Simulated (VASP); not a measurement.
## SiGe under changes of volume

One of the cells (21.713 Å³/atom); the others are scaled copies at fixed shape and fractional positions:

```
Ge Si
1.0
     0.00000    2.78982    2.78982
     2.78982    0.00000    2.78982
     2.78982    2.78982    0.00000
Ge Si
1 1
Direct
  0.25000 0.25000 0.25000
  0.00000 0.00000 0.00000
```

The cell comes from a database or a generator and needn't be the stable form of this composition.

| Item | Value |
| --- | --- |
| Program | VASP 6.6.1 |
| Functional | PBE |
| Potentials or basis | VASP PAW PBE potentials, release 64 (Ge_d, Si) |
| Cutoff | 520 eV |
| k mesh | 8 × 8 × 8 |
| Occupations | fermi-dirac, width 0.05 eV |
| Spin | no spin polarisation |

```tsv
volume (Å³/atom)	energy over the lowest point (meV/atom)	pressure (GPa)	gap on the mesh (eV)
20.010	?	?	?
20.436	26.08	6.0	0.54
20.862	12.56	4.1	0.57
21.713	0.00	0.7	0.63
22.139	0.02	-0.8	0.66
22.565	3.67	-2.0	0.68
```

Task: What does the run at 20.010 Å³/atom give?

Result: Energy over the lowest point 45.18 meV/atom; pressure 8.2 GPa; gap on the mesh 0.50 eV.

Worked out: A Birch-Murnaghan fit of order 3 (a polynomial in V^(-2/3)) to the other rows has its minimum at 21.92 Å³/atom with B0 = V·E''(V) = 74 GPa and B' = 4.4. It gives 45.16 meV/atom at 20.010 Å³/atom, against the run's 45.18, and -dE/dV = 8.3 GPa, against 8.2. A straight line through the other rows of the gap, of slope 1.44 eV per unit of ln V, extrapolates to 0.51 eV, against the run's 0.50.

Energies are extrapolated to zero smearing.

A mesh can miss the band edges. Spin-orbit coupling on Ge is left out.

Timing: 6 timed runs behind this (PBE equation of state; inputs of 2 atoms) needed 11 to 14 s of wall time each (median 12 s), on one MPI rank of AMD EPYC 9R45 (Zen 5). Launch command: `mpirun -np 1 vasp_std > vasp.out`. The hosts were shared with other jobs.
